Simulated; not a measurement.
Input file:

```yaml
crystal:
  lattice:
    - [-2.9787222996, 3.0495138492, 1.7141049075]
    - [2.9787222996, -3.0495138492, 1.7141049075]
    - [2.9787222996, 3.0495138492, -1.7141049075]
  atoms:
    - { symbol: In, position: [0.204167041, 0.704167041, 0.5] }
    - { symbol: Sb, position: [0.045832959, 0.045832959, 0.0] }
basis:
  ecutwfc: 420
kpoints:
  mp_grid: { grid: [14, 14, 14] }
hamiltonian:
  xc: pbe
scf:
  occupations: { method: gaussian, width: 0.1 }
output:
  forces: true
  stress: true
  eigenvalues: true
  populations: true
```

It can be run as
```bash
dft run input.yaml --threads 1 --pin off --backend cpu --events-out ev --progress --plain --runs-dir out  # memory cap (--max-ram) not shown
```

Method: DFT PBE, scalar-relativistic, plane waves, PAW.

From the run's log, abridged (final results; tables in files aren't shown):

```
SCF 1 converged in 6 iterations: F = -12082.226196 eV  dr2 = 9.64e-8
SCF converged after 6 iterations
Free energy (F): -12082.226196 eV
Harris-Foulkes:  -12082.226196 eV  (|F-HF|=7.74e-8)
Internal energy: -12082.220369 eV  (E = F + TS)
E sigma→0 (E₀):  -12082.223282 eV
Entropy (-TS):   -0.005827 eV (-2.914 meV/atom)
Fermi energy:    8.512302 eV
--- Per-component energies (eV) ---
  E_band       = -228.627573
  E_kinetic    = 445.891820
  E_local      = -2798.542889  (includes V_loc(G=0)·N_el)
  E_nonlocal   = 728.202806
  E_hartree    = 1192.027576
  E_xc         = -352.845623
  E_vxc        = -194.133662  (∫ρ·V_xc dr)
  E_paw        = -8727.941031  (= ΣΔE_a)
  E_vpaw       = -794.115357  (= ΣTr[D̂ρ^β])
  E_aug_tail   = 0.000024  (compensation charges beyond the density's cutoff)
  E_ewald      = -2569.013051
  E_smearing   = -0.005827  (= −TS)
--- Forces (eV/Å), atoms counted from 1 ---
  atom   1  In     0.00000000     0.00000000     0.12417004
  atom   2  Sb     0.00000000     0.00000000    -0.12417531
--- Stress (GPa, compression-positive) ---
       -0.175139       0.000000       0.000000
        0.000000      -4.795472       0.000000
        0.000000       0.000000      -4.172444
  P = ⅓ Tr σ = -3.0477 GPa (-30.477 kbar)
--- Band table (eV; the first three rows and the last of 428) ---
  k-point 0: bands = ["-20.3359", "-20.2934", "-20.2805", "-20.2656", "-20.2627", "-6.0951", "-5.9379", "-5.9299", "-5.8958", "-5.8934", "-2.1073", "5.3475", "6.6327", "7.1279", "12.0977", "12.0988", "14.0985", "15.3200"]
  k-point 1: bands = ["-20.3359", "-20.2934", "-20.2805", "-20.2656", "-20.2626", "-6.0947", "-5.9391", "-5.9291", "-5.8956", "-5.8931", "-2.0748", "4.9819", "6.8240", "7.2952", "12.0653", "12.2558", "13.8716", "14.9751"]
  k-point 2: bands = ["-20.3359", "-20.2933", "-20.2804", "-20.2657", "-20.2623", "-6.0936", "-5.9423", "-5.9268", "-5.8955", "-5.8921", "-1.9788", "4.2922", "7.0470", "7.7517", "11.9692", "12.6407", "13.4062", "14.3328"]
  k-point 427: bands = ["-20.3358", "-20.2926", "-20.2796", "-20.2671", "-20.2587", "-6.0930", "-6.0208", "-5.8901", "-5.8877", "-5.8857", "-0.3951", "3.5173", "4.4516", "4.5719", "11.0824", "13.7882", "16.5460", "17.3018"]
--- Löwdin populations: 2 sites ---
  site symbol q [e]
     0     In     13.0858
     1     Sb     14.8736
  spilling = 0.001449 (of n_electrons = 28.000000)
```

The run converged.

Cost: the PBE single point behind this (2 atoms in its input) needed 52 s on one thread (processor not recorded). The program was a development build.
